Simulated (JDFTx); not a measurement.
HfS2:

```xyz
3
Lattice="3.6397 0.0000 0.0000 -1.8198 3.1520 0.0000 0.0000 0.0000 6.0556" Properties=species:S:1:pos:R:3 pbc="T T T"
Hf    0.0000    0.0000    0.0000
S     0.0000    2.1014    1.4294
S     1.8198    1.0507    4.6262
```

The cell is a database's computed one.

| Quantity | Value |
| --- | --- |
| Program | JDFTx 1.7.0 (patched build) |
| Task | single point |
| Functional | PBE |
| Potentials or basis | PseudoDojo-SR-PBE-0.5-standard |
| Cutoff | 789 eV |
| Density cutoff | 6313 eV |
| k mesh | 8 × 8 × 5 |
| Occupations | fermi-dirac, width 0.05 eV |
| Spin | no spin polarisation |

On this cell: pressure 1.7 GPa; largest force 0.197 eV/Å; band gap on the k mesh 1.23 eV, indirect (least direct gap 1.94 eV).

The same run follows on a disturbed copy (atoms moved at random, drawn with an rms of 0.05 Å):

```
Hf S
1.0
     3.63966    0.00000    0.00000
    -1.81983    3.15204    0.00000
     0.00000    0.00000    6.05556
Hf S
1 2
Direct
  0.99920 0.97422 0.00743
  0.33068 0.64862 0.23809
  0.65334 0.32435 0.75579
```

**Question.** What does the disturbed cell give?

**Answer.** The energy moves by +13.2 meV/atom; pressure 0.3 GPa; largest force 0.951 eV/Å; band gap on the k mesh 1.16 eV, indirect (least direct gap 1.95 eV).

Forces in eV/Å, atoms in the order of the input:
```
Hf  -0.097  0.098 -0.941
S   -0.084  0.010  0.335
S    0.181 -0.108  0.607
```

Stress tensor (GPa, compression positive):
```
 0.37  0.09 -0.87
 0.09  0.33  0.39
-0.87  0.39  0.06
```

Caveats: spin-orbit coupling is left out, which moves the levels of the heavy elements; an odd mesh through Γ misses points on the zone boundary, where band edges often lie; the empty levels aren't tightly converged (some runs); this functional lacks dispersion, which binds the layers, so the pressure and a relaxed spacing across them are unreliable (some runs).

Cost: of two timed runs behind this (PBE single point; inputs of 3 atoms), the shorter needed 2.9 min of wall time and the longer 12 min, on one thread of Arm Neoverse V1. Launch command: `jdftx -c 1 -i HfS2.in -o HfS2.out`. The hosts were shared with other jobs.
